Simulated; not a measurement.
# Structure optimisation: lanthanum, dhcp

Method: DFT, LDA (PW92), plane waves (420 eV) with PAW, scalar-relativistic. (PAW data from PBE, frozen cores regenerated.)

k-point mesh 10×10×3, Fermi-Dirac smearing 0.05 eV, starting moments 1.00 ×4 μB. Cell and atoms relax.

Starting structure:

```
CELL_PARAMETERS angstrom
3.77000 0.00000 0.00000
-1.88500 3.26492 0.00000
0.00000 0.00000 12.15900
ATOMIC_POSITIONS crystal
La 0.00000 0.00000 0.00000
La 0.00000 0.00000 0.50000
La 0.33333 0.66667 0.75000
La 0.66667 0.33333 0.25000
```

**Question.** What cell does the relaxation end in?

**Answer.** P6_3/mmc with a = 3.601 Å, c = 11.507 Å (c/a = 3.196); 32.30 Å³ per atom against 37.42 at the start (-13.7 %).

**Question.** How much energy does the relaxation gain?

**Answer.** 60.2 meV per atom.

Path of the relaxation (the plane waves are chosen anew near the end, which can shift the energy a little):

```csv
step,E − E(final) (meV/atom),V (Å³/atom),P (GPa),max force (eV/Å)
0,60.16,37.416,-3.48,0.000
1,5.82,33.813,-1.20,0.000
2,-0.06,32.183,0.10,0.000
3,-0.09,32.303,0.00,0.000
4,0.00,32.303,0.00,0.000
```

**Question.** Which magnetic state does it end in?

**Answer.** non-magnetic.

Time and hardware: the run behind this (4 atoms in its input) needed 26 s of wall time on 4 threads (processor not recorded). The program was a development build.
